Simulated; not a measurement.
Runs of the program on FePt3 (Isoferroplatinum). It takes space group Pm-3m (No. 221, cubic). The conventional cell has a = 3.864 Å, b = 3.864 Å, c = 3.864 Å, α = 90.00°, β = 90.00°, γ = 90.00°. Pt (site symmetry 4/mmm) is surrounded by 8 Pt at 2.73 Å and 4 Fe at 2.73 Å. Fe (site symmetry m-3m) is surrounded by 12 Pt at 2.73 Å.

```csv
task,level,spin,cell,k mesh,points for each segment of the path,gap on the mesh (eV),pressure (GPa),moment (μB),relaxed volume (Å³/atom)
relaxation of cell and atoms,BLYP+D4,"collinear, ferromagnetic start",relaxed,7 × 7 × 7,-,-,0.0,4.19,(b)
band structure,PBEsol,"non-collinear, ferromagnetic start, SOC",as given,5 × 5 × 5,14,none,-1.3,4.38,-
band structure,RPBE,"collinear, ferromagnetic start",as given,7 × 7 × 7,14,none,14.1,4.38,-
relaxation of cell and atoms,BLYP+D3(BJ),"collinear, ferromagnetic start",relaxed,7 × 7 × 7,-,-,0.0,4.12,(a)
relaxation of cell and atoms,revPBE+D4,"collinear, ferromagnetic start",relaxed,7 × 7 × 7,-,none,0.0,4.38,14.51
```

Alike in all rows: potentials or basis built-in PAW; cutoff (eV) 420; smearing fermi-dirac 0.05 eV.

Q: Estimate the missing entries.

A: (a) 14.68; (b) 14.94.

Caveats: the PAW data sets come from PBE, with cores solved anew for the run's functional, which leaves a small shift of forces and pressure; the plane-wave basis is chosen anew once the cell has moved, so the energies of steps on either side of that aren't comparable (some runs); the thresholds are loose for stress (some runs); spin-orbit coupling is left out, which moves the levels of the heavy elements (some runs); pairwise dispersion overbinds metals, which lowers pressure and volume (some runs).

A k mesh can miss the band edges, and rows without SOC leave out spin-orbit coupling on Pt.

A gap of «none» marks a metal or a gap under the smearing width.

Runs at the PBE level aren't shown here.

Wall times with 4 atoms in the input: BLYP+D4 cell relaxation, 8.9 s; revPBE+D4 cell relaxation, 9 s; BLYP+D3(BJ) cell relaxation, 9.9 s; RPBE band structure, 12 s; PBEsol band structure with spin-orbit coupling, 58 s. They ran on 2 threads of Intel Xeon 6975P-C (Granite Rapids) or Intel Xeon Platinum 8175M (Skylake/Cascade Lake). Launch command: `dft run input.yaml --threads 2 --pin off --max-ram 5632MiB --backend cpu --events-out ev --progress --plain --runs-dir out`. This isn't a like-for-like benchmark. The hosts were shared, and the program was a development build.
